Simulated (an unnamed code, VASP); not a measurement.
**One calculation of VO2, two programs**

The input INCAR:

```
SYSTEM = VO2
PREC = Accurate
ENCUT = 520
EDIFF = 1E-7
ISMEAR = 0
SIGMA = 0.1
LREAL = .False.
LASPH = .True.
NELM = 150
ALGO = Normal
ISIF = 2
LWAVE = .False.
LCHARG = .True.
ISPIN = 2
MAGMOM = 0.9 0 0
LORBIT = 11
LMAXMIX = 4
GGA = PE
LELF = .True.
LVHAR = .True.
NBANDS = 24
```

Contents of KPOINTS:

```
regular mesh
0
Gamma
  2 2 1
  0 0 0
```

POSCAR

```
VO2
1.0
    2.5120750000     -1.5335970000      0.0000000000
    2.5120750000      1.5335970000      0.0000000000
   -1.5529080000      0.0000000000      4.8032290000
V O
1 2
Direct
    0.0000000000      0.0000000000      0.0000000000
    0.7383290000      0.7383290000      0.2010800000
    0.2616710000      0.2616710000      0.7989200000
```

Input for the unnamed code:

```yaml
crystal:
  lattice:
    - [2.512075, -1.533597, 0.0]
    - [2.512075, 1.533597, 0.0]
    - [-1.552908, 0.0, 4.803229]
  atoms:
    - { symbol: V, position: [0.0, 0.0, 0.0], spin: 0.9 }
    - { symbol: O, position: [0.738329, 0.738329, 0.20108] }
    - { symbol: O, position: [0.261671, 0.261671, 0.79892] }
basis:
  ecutwfc: 420
kpoints:
  mp_grid: { grid: [2, 2, 1] }
hamiltonian:
  xc: pbe
scf:
  occupations: { method: gaussian, width: 0.1 }
  lower_state_search: "off"
output:
  forces: true
  stress: true
  eigenvalues: true
  populations: true
magnetization:
  spin_polarized: true
```

Alike in both runs: task single point; functional PBE; k mesh 2 × 2 × 1; occupations gaussian, width 0.1 eV; collinear spin.

```csv
,VASP,unnamed code
version,VASP 6.6.1,unnamed code
potentials or method,"VASP PAW PBE potentials, release 64 (V_sv, O)","scalar-relativistic, plane waves, PAW"
plane-wave cutoff (eV),520,420
valence electrons in the cell,25,25
```

```tsv
	VASP	unnamed code	unnamed code less VASP
gap on the k mesh at the Fermi level (eV)	none	none	-
pressure (GPa)	-6.1	-6.9	-0.75
largest component of the traceless stress (GPa)	3.70	3.79	+0.090
rms of the force components (eV/Å)	0.322	0.340	+0.0181
net moment per atom (μB)	0.33	0.33	0.000
size of the moment on the site where the two differ most (μB)	1.04	0.83	-0.215
```

Site moments also hang on the region over which each program counts them. Atom by atom the forces differ by 0.031 eV/Å (rms over components). A gap of «none» marks a metal or a gap that the smearing closes.

Caveats: the k mesh is coarse (spacing up to 1.31 Å⁻¹), so the values aren't converged; semilocal functionals often make such compounds metallic where correlation or magnetic order opens a gap, which also shifts bond lengths. With open d or f shells a metallic result of PBE can be an artefact of self-interaction; +U or a hybrid may open a gap.

Cost of the runs:

- unnamed code: 2.8 s of wall time on 1 thread (processor not recorded), started by `dft run input.yaml --threads 1 --pin off --max-ram 1331MiB --backend cpu --events-out ev --progress --plain --runs-dir out`.

Each run was timed once on a shared host, so it is rough. A run may also have computed things that aren't shown. The unnamed code was a development build.
